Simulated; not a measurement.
LiCaAlF6, one structure, two calculations

Cell: a Materials Project structure (computed, not necessarily an observed phase), taken as it stands.

```cif
data_structure
_symmetry_space_group_name_H-M 'P 1'
_symmetry_Int_Tables_number 1
_cell_length_a 5.0832
_cell_length_b 5.0832
_cell_length_c 9.7496
_cell_angle_alpha 90.000
_cell_angle_beta 90.000
_cell_angle_gamma 120.000
_cell_volume 218.17
loop_
_atom_site_label
_atom_site_type_symbol
_atom_site_fract_x
_atom_site_fract_y
_atom_site_fract_z
_atom_site_occupancy
Li1 Li 0.33333 0.66667 0.25000 1
Li2 Li 0.66667 0.33333 0.75000 1
Ca3 Ca 0.00000 0.00000 0.00000 1
Ca4 Ca 0.00000 0.00000 0.50000 1
Al5 Al 0.66667 0.33333 0.25000 1
Al6 Al 0.33333 0.66667 0.75000 1
F7 F 0.37582 0.03132 0.14313 1
F8 F 0.62418 0.65551 0.64313 1
F9 F 0.34449 0.96868 0.64313 1
F10 F 0.03132 0.37582 0.64313 1
F11 F 0.96868 0.62418 0.35687 1
F12 F 0.96868 0.34449 0.14313 1
F13 F 0.65551 0.62418 0.14313 1
F14 F 0.65551 0.03132 0.35687 1
F15 F 0.03132 0.65551 0.85687 1
F16 F 0.37582 0.34449 0.35687 1
F17 F 0.62418 0.96868 0.85687 1
F18 F 0.34449 0.37582 0.85687 1
```

Atoms are numbered from 1 in the order listed; like atoms form one site, named after its first atom.

First run. All values are calculated (DFT, PBE, plane waves and PAW, scalar-relativistic, 420 eV cutoff, Γ-centred 5×5×3 k-points, Fermi–Dirac smearing 0.02 eV), not measured.

| site | atom | V_zz (10²¹ V/m²) | η |
| --- | --- | --- | --- |
| Ca | 3 | -0.97 | 0.00 |
| Al | 5 | 0.11 | 0.00 |
| F | 7 | 6.52 | 0.50 |

Second run. The same atoms and settings, except that the functional is r2SCAN and the cutoff is 500 eV.

**Question.** What does the second run give?

**Answer.** 

```json
{"site": "Ca", "atom": "3", "V_zz": "-0.99", "η": "0.00", "change of V_zz": "-0.02"}
{"site": "Al", "atom": "5", "V_zz": "0.11", "η": "0.00", "change of V_zz": "0.00"}
{"site": "F", "atom": "7", "V_zz": "6.38", "η": "0.48", "change of V_zz": "-0.14"}
```

The largest change of V_zz is on F, from 6.52 to 6.38. In per cent, |V_zz| changes by +2 on Ca, -2 on F (all sites that start above 0.5). Sites with |V_zz| of 0.02 or less aren't listed.

For the second run: The largest force is 0.3 eV/Å, so the atoms aren't at the calculated equilibrium and relaxing them would move these values. With these PAW files V_zz is typically within 2 to 3 % of all-electron values, but misses above 10 % occur on Al.

Timing: of two timed runs behind this (inputs of 18 atoms), the shorter needed 14 s of wall time and the longer 29 s, on one thread of Arm Neoverse V2. Launch command: `dft run input.yaml --threads 1 --pin off --max-ram 2560MiB --backend cpu --events-out ev --progress --plain --runs-dir out`. The hosts were shared, and the program was a development build.
